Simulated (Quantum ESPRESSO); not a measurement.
## BiClO under changes of volume

One of the cells (18.491 Å³/atom); the others are scaled copies at fixed shape and fractional positions:

```
Bi Cl O
1.0
     3.88551    0.00000    0.00000
     0.00000    3.88551    0.00000
     0.00000    0.00000    7.34890
Bi Cl O
2 2 2
Cartesian
  0.0000 1.9428 4.9308
  1.9428 0.0000 2.4181
  1.9428 0.0000 6.2671
  0.0000 1.9428 1.0818
  1.9428 1.9428 3.6745
  0.0000 0.0000 3.6745
```

```yaml
Program: Quantum ESPRESSO 7.5
Functional: LDA
Potentials_or_basis: PseudoDojo 0.4.1 SR LDA standard
Cutoff: 1143 eV
Density_cutoff: 4572 eV
k_mesh: 7 × 7 × 4
Occupations: fermi-dirac, width 0.05 eV
Spin: no spin polarisation
```

| volume (Å³/atom) | energy over the lowest point (meV/atom) | pressure (GPa) | gap on the mesh (eV) | largest force (eV/Å) |
| --- | --- | --- | --- | --- |
| 17.382 | 7.50 | 4.1 | 2.51 | 0.774 |
| 17.752 | 0.95 | 1.6 | 2.50 | 0.484 |
| 18.121 | 0.00 | -0.7 | 2.50 | 0.215 |
| 18.491 | 4.04 | -2.8 | 2.49 | 0.112 |
| 18.861 | 12.55 | -4.6 | 2.47 | 0.262 |
| 19.231 | 25.04 | -6.2 | 2.46 | 0.473 |
| 19.601 | ? | ? | ? | ? |

Problem. What does the run at 19.601 Å³/atom give?

Solution. Energy over the lowest point 41.08 meV/atom; pressure -7.7 GPa; gap on the mesh 2.44 eV; largest force 0.669 eV/Å.

Worked out: A Birch-Murnaghan fit of order 3 (a polynomial in V^(-2/3)) to the other rows has its minimum at 18.00 Å³/atom with B0 = V·E''(V) = 109 GPa and B' = 4.5 at fixed shape and positions, which overstates the stiffness. It gives 41.09 meV/atom at 19.601 Å³/atom, against the run's 41.08, and -dE/dV = -7.7 GPa, against -7.7. A straight line through the other rows of the gap, of slope -0.493 eV per unit of ln V, extrapolates to 2.45 eV, against the run's 2.44.

Energies are extrapolated to zero smearing.

Caveats: spin-orbit coupling is left out, which as a rule narrows the gap of such compounds by several tenths of an eV; an odd mesh through Γ misses points on the zone boundary, where band edges often lie.

Time and hardware: 7 timed runs behind this (LDA single point; inputs of 6 atoms) took 83 to 95 s of wall time each (median 88 s), on 2 MPI ranks of Arm Neoverse V2. Launch command: `OMP_NUM_THREADS=1 mpirun -n 2 pw.x -nk 2 -in pw.in > pw.out`. The hosts were shared with other jobs.
